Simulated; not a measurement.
# GdNi under changes of volume

One of the cells (20.661 Å³/atom); the others are scaled copies at fixed shape and fractional positions:

```
CELL_PARAMETERS angstrom
1.88900 -5.18250 0.00000
1.88900 5.18250 0.00000
0.00000 0.00000 4.22100
ATOMIC_POSITIONS crystal
Gd 0.14000 0.86000 0.75000
Gd 0.86000 0.14000 0.25000
Ni 0.42800 0.57200 0.75000
Ni 0.57200 0.42800 0.25000
```

| Property | Result |
| --- | --- |
| Program | unnamed code |
| Functional | PBEsol |
| Potentials or basis | built-in PAW |
| Cutoff | 420 eV (not typed: the program's choice for these potentials) |
| k mesh | 8 × 8 × 6 |
| Occupations | fermi-dirac, width 0.05 eV |
| Spin | collinear spin, ferromagnetic start |
| Starting moments | [7.0, 7.0, 1.0, 1.0] μB |

```csv
volume (Å³/atom),energy over the lowest point (meV/atom),pressure (GPa),moment (μB per cell),largest force (eV/Å)
19.422,0.00,0.3,14.41,0.090
19.835,1.70,-1.5,14.41,0.144
20.248,7.71,-3.1,14.42,0.192
20.661,17.58,-4.5,14.42,0.236
21.074,30.97,-5.8,14.43,0.276
21.488,47.51,-7.0,14.43,0.313
21.901,?,?,?,?
```

Problem. What does the run at 21.901 Å³/atom give?

Solution. Energy over the lowest point 66.89 meV/atom; pressure -8.0 GPa; moment 14.43 μB per cell; largest force 0.346 eV/Å.

Worked out: A Birch-Murnaghan fit of order 3 (a polynomial in V^(-2/3)) to the other rows has its minimum at 19.47 Å³/atom with B0 = V·E''(V) = 86 GPa and B' = 4.0 at fixed shape and positions, which overstates the stiffness. It gives 66.85 meV/atom at 21.901 Å³/atom, against the run's 66.89, and -dE/dV = -8.0 GPa, against -8.0. A straight line through the other rows of the moment, of slope 0.0111 μB per Å³/atom, extrapolates to 14.44 μB, against the run's 14.43.

Energies are extrapolated to zero smearing.

Caveats: without U or exact exchange the f levels are misplaced, which can shift volumes; the PAW data sets come from PBE, with cores solved anew for the run's functional, which leaves a small shift of forces and pressure.

Cost: 7 timed runs behind this (PBEsol single point; inputs of 4 atoms) needed 39 to 48 s of wall time each (median 43 s), on 2 threads of Arm Neoverse V1. Launch command: `dft run input.yaml --threads 2 --pin off --max-ram 5632MiB --backend cpu --events-out ev --progress --plain --runs-dir out`. The hosts were shared, so the times are rough. The program was a development build.
